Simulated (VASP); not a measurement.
Input of a VASP 6.6.1 run:

Contents of INCAR:

```
ALGO = Normal ; EDIFF = 1E-6
ENCUT = 520 ; GGA = PS
ISIF = 2 ; ISMEAR = -1
LASPH = T ; LCHARG = F
LREAL = F ; LWAVE = F
NBANDS = 25 ; NELM = 100
PREC = Accurate ; SIGMA = 0.1
```

KPOINTS

```
k-points
0
Gamma
  7 7 7
```

File POSCAR:

```
In2Pt
1.0
    0.0000000000      3.1820000000      3.1820000000
    3.1820000000      0.0000000000      3.1820000000
    3.1820000000      3.1820000000      0.0000000000
In Pt
2 1
Direct
    0.2500000000      0.2500000000      0.2500000000
    0.7500000000      0.7500000000      0.7500000000
    0.0000000000      0.0000000000      0.0000000000
```

Potentials or basis: VASP PAW PBE potentials, release 64 (In_d, Pt).

Run with:

```console
$ cat potpaw_PBE.64/In_d/POTCAR potpaw_PBE.64/Pt/POTCAR > POTCAR
$ mpirun -np 1 vasp_std > vasp.out
```

Problem. Estimate the pressure.

Solution. 0.4 GPa.

Problem. Estimate the band gap on the k mesh.

Solution. None (metal or under the smearing width).

Caveat: the PAW data sets were made with another functional, which shifts forces and pressure a little. The run has no spin-orbit coupling, so splittings on Pt are missing.

The PBEsol single point behind this (3 atoms in its input) took 26 s (wall time) on one MPI rank of Intel Xeon Platinum 8375C (Ice Lake). The host was shared, so the time is rough.
